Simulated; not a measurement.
Start of a relaxation, 1 butane a cell, flat, over a bridge F-F site (CaF2, Fm-3m (No. 225), (1 1 1) face):

```xyz
50
Lattice="7.7348 0.0000 0.0000 -3.8674 6.6985 0.0000 0.0000 0.0000 27.7065" Properties=species:S:1:pos:R:3 pbc="T T T"
F     1.9337    3.3493    8.0000
F     3.8674    0.0000    8.0000
F    -1.9337    3.3493    8.0000
F     0.0000    0.0000    8.0000
Ca    1.9337    1.1164    8.7894
Ca    0.0000    4.4657    8.7894
Ca    5.8011    1.1164    8.7894
Ca    3.8674    4.4657    8.7894
F     3.8674    2.2328    9.5789
F     1.9337    5.5821    9.5789
F     0.0000    2.2328    9.5789
F    -1.9337    5.5821    9.5789
F     3.8674    4.4657   11.1577
F     5.8011    1.1164   11.1577
F     0.0000    4.4657   11.1577
F     1.9337    1.1164   11.1577
Ca    3.8674    2.2328   11.9488
Ca    1.9337    5.5821   11.9488
Ca    0.0000    2.2328   11.9488
Ca   -1.9337    5.5821   11.9488
F    -1.9337    3.3493   12.7481
F     0.0000    0.0000   12.7481
F     1.9337    3.3493   12.7481
F     3.8674    0.0000   12.7481
F    -1.9337    5.5821   14.3100
F     0.0000    2.2328   14.3100
F     1.9337    5.5821   14.3100
F     3.8674    2.2328   14.3100
Ca   -1.9337    3.3493   15.1095
Ca    0.0000    0.0000   15.1095
Ca    1.9337    3.3493   15.1095
Ca    3.8674    0.0000   15.1095
F     0.0000    4.4657   15.9291
F     1.9337    1.1164   15.9291
F     3.8674    4.4657   15.9291
F     5.8011    1.1164   15.9291
C    -5.6982    2.8556   19.2952
C    -4.1965    3.1268   19.2952
C    -3.9064    4.6318   19.2952
C    -2.4048    4.9030   19.2952
H    -6.1692    3.2929   18.3891
H    -5.8779    1.7599   19.2952
H    -6.1692    3.2929   20.2013
H    -3.7465    2.6581   18.3929
H    -3.7465    2.6581   20.1975
H    -4.3564    5.1005   20.1975
H    -4.3564    5.1005   18.3929
H    -1.9337    4.4657   18.3891
H    -2.2250    5.9986   19.2952
H    -1.9337    4.4657   20.2013
```

The calculation used an electronic-structure code, DFT PBE+D3(BJ), scalar-relativistic, plane waves, PAW. Settings: cutoff 420 eV, Γ-centred mesh 3×3×1 on the computed 50-atom cell, Gaussian smearing of 0.05 eV; no spin polarisation. A dipole correction removes the field between periodic images along c.

Atoms 1, 2, 3, 4, 5, 6, 7, 8, 9, 10, 11, 12, 13, 14, 15, 16 (counted from 1) are held. The cell is fixed. Force threshold 0.04 eV/Å.

Question: Where does it end?

Answer: The energy falls by 0.094 eV in 8 steps, to:

```
CELL_PARAMETERS angstrom
7.73478 0.00000 0.00000
-3.86739 6.69852 0.00000
0.00000 0.00000 27.70648
ATOMIC_POSITIONS crystal
F 0.50000 0.50000 0.28874
F 0.50000 0.00000 0.28874
F 0.00000 0.50000 0.28874
F 0.00000 0.00000 0.28874
Ca 0.33333 0.16667 0.31723
Ca 0.33333 0.66667 0.31723
Ca 0.83333 0.16667 0.31723
Ca 0.83333 0.66667 0.31723
F 0.66667 0.33333 0.34573
F 0.66667 0.83333 0.34573
F 0.16667 0.33333 0.34573
F 0.16667 0.83333 0.34573
F 0.83333 0.66667 0.40271
F 0.83333 0.16667 0.40271
F 0.33333 0.66667 0.40271
F 0.33333 0.16667 0.40271
Ca 0.66652 0.33317 0.43131
Ca 0.66650 0.83335 0.43133
Ca 0.16677 0.33335 0.43118
Ca 0.16689 0.83341 0.43126
F 0.99976 0.49972 0.46008
F 0.99995 0.00000 0.46014
F 0.50011 0.49993 0.46022
F 0.50021 0.00031 0.45993
F 0.16833 0.83356 0.51614
F 0.16690 0.33367 0.51630
F 0.66540 0.83390 0.51636
F 0.66605 0.33202 0.51649
Ca 0.00031 0.49966 0.54492
Ca 0.00035 0.00043 0.54497
Ca 0.49939 0.49946 0.54530
Ca 0.49989 0.99987 0.54535
F 0.33285 0.66650 0.57506
F 0.33226 0.16534 0.57470
F 0.83428 0.66820 0.57267
F 0.83397 0.16688 0.57504
C 0.47937 0.45659 0.67960
C 0.69058 0.48761 0.68050
C 0.85132 0.70455 0.68968
C 0.06369 0.73949 0.68747
H 0.46613 0.55606 0.65326
H 0.36807 0.30238 0.67015
H 0.43829 0.49074 0.71486
H 0.72249 0.43924 0.64588
H 0.70079 0.39120 0.70830
H 0.82494 0.75167 0.72516
H 0.83398 0.79979 0.66281
H 0.09650 0.70009 0.65183
H 0.17529 0.89665 0.69419
H 0.08690 0.64847 0.71436
```

The end is the local minimum or symmetric point that this start leads to. The slab is only 7.9 Å thick, so the energy isn't converged with thickness.

Cost: 1 run of about 23 core-minutes, on Intel Xeon Platinum 8259CL (Skylake/Cascade Lake) (shared hosts).